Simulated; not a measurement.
# SrRh2 single point

Input file of the program:

```yaml
crystal:
  lattice:
    - [0.0, 3.810813, 3.810813]
    - [3.810813, 0.0, 3.810813]
    - [3.810813, 3.810813, 0.0]
  atoms:
    - { symbol: Rh, position: [0.625, 0.625, 0.625] }
    - { symbol: Rh, position: [0.125, 0.625, 0.625] }
    - { symbol: Rh, position: [0.625, 0.625, 0.125] }
    - { symbol: Rh, position: [0.625, 0.125, 0.625] }
    - { symbol: Sr, position: [0.0, 0.0, 0.0] }
    - { symbol: Sr, position: [0.25, 0.25, 0.25] }
  symmetry: { tolerance: 0.0003 }
kpoints:
  mp_grid: { grid: [8, 8, 8], shift: [0, 0, 0] }
  band_path:
    path:
      - [0.0, 0.0, 0.0]
      - [0.5, 0.0, 0.5]
      - [0.625, 0.25, 0.625]
      - [0.375, 0.375, 0.75]
      - [0.0, 0.0, 0.0]
      - [0.5, 0.5, 0.5]
      - [0.5, 0.25, 0.75]
      - [0.5, 0.0, 0.5]
    npoints: 8
magnetization:
  spin_polarized: false
scf:
  occupations: { method: fermi_dirac }
  lower_state_search: "off"
  max_iter: 200
hamiltonian:
  pseudopotentials: { kind: paw }
  xc: pbe
basis:
  ecutwfc: 420
  fft_grid_basis: typed
output:
  forces: true
  stress: true
  eigenvalues: true
  bader: true
  populations: true
  elf: true
  write_potential: true
  volumetric_format: npy
  dos:
    e_range: [-12, 8]
    de: 0.05
    projected: { site_lists: { Rh: [Rh], Sr: [Sr] } }
checkpoint:
  read: saved_state
```

The run starts from an earlier solution of this cell. 

Parts of the output:

```
SCF iter   1: F=—  Δρ=4.72e-3  dr2=1.11e-2
SCF iter   2: F=—  Δρ=2.36e-3  dr2=2.25e-3
SCF iter   3: F=—  Δρ=3.31e-4  dr2=6.95e-5
SCF iter   4: F=—  Δρ=6.36e-5  dr2=5.69e-6
SCF iter   5: F=—  Δρ=2.11e-5  dr2=1.02e-6
SCF iter   6: F=-32701.4225 eV  Δρ=6.20e-6  dr2=3.54e-8
Free energy (F): -32701.4225 eV
Harris-Foulkes:  -32701.4225 eV  (|F-HF|=8.93e-9)
Internal energy: -32701.2153 eV  (E = F + TS)
E sigma→0 (E₀):  -32701.3189 eV
Entropy (-TS):   -0.2072 eV (-34.535 meV/atom)
Fermi energy:    15.8506 eV
--- Stress (GPa, compression-positive) ---
        6.3044       0.0000       0.0000
        0.0000       6.3044       0.0000
        0.0000       0.0000       6.3044
  P = ⅓ Tr σ = 6.3044 GPa (63.044 kbar)
--- Löwdin populations: 6 sites ---
  site symbol       q [e]
     0     Rh     17.4857
     1     Rh     17.4857
     2     Rh     17.4857
     3     Rh     17.4857
     4     Sr      8.5086
     5     Sr      8.5086
  spilling = 0.0118 (of n_electrons = 88.0000)
--- Bader charges: 6 sites ---
  site symbol  charge [e]  shift [e]
     0     Rh     -0.6053     0.0000
     1     Rh     -0.6053     0.0000
     2     Rh     -0.6053     0.0000
     3     Rh     -0.6053     0.0000
     4     Sr      1.2107     0.0000
     5     Sr      1.2107     0.0000
```

Origin: a database entry at a rescaled volume. Caveats: many states at the Fermi level without spin polarisation, so a magnetic state may lie lower.

Run time: the run behind this (6 atoms in its input) took 44 s on one thread (processor not recorded). The program was a development build.
